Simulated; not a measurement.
Crystal: Nb2AsC.

```
Nb As C
1.0
     3.35724    0.00000    0.00000
    -1.67862    2.90746    0.00000
     0.00000    0.00000   11.93196
Nb As C
4 2 2
Direct
  0.33333 0.66667 0.09467
  0.66667 0.33333 0.59467
  0.66667 0.33333 0.90533
  0.33333 0.66667 0.40533
  0.33333 0.66667 0.75000
  0.66667 0.33333 0.25000
  0.00000 0.00000 0.00000
  0.00000 0.00000 0.50000
```

The cell comes from a database or a generator and needn't be the stable form of this composition.

Base run:

- Program: an electronic-structure code
- Functional: LDA
- Potentials or basis: all-electron LAPW, scalar-relativistic
- Cutoff: 264 eV
- Density cutoff: 1055 eV
- Basis error allowed: 0.002 eV/atom
- k mesh: 9 × 9 × 3
- Occupations: fermi-dirac, width 0.05 eV
- Spin: no spin polarisation

Its results: pressure -11.5 GPa; largest force 0.428 eV/Å.

Task: The run is repeated on the same cell with these changes: functional from LDA to PBEsol. What comes out?

Result: Pressure -7.9 GPa; largest force 0.357 eV/Å.

PBEsol binds less tightly than LDA, so the same cell stands under more pressure.

Not every run made on this cell is shown here.

Wall time of the runs with 8 atoms in the input: PBEsol band structure, 48 s; LDA band structure, 49 s. They ran on 4 threads of Arm Neoverse V2. The times give a sense of scale, and aren't a controlled comparison. The hosts were shared with other jobs. The program was a development build.
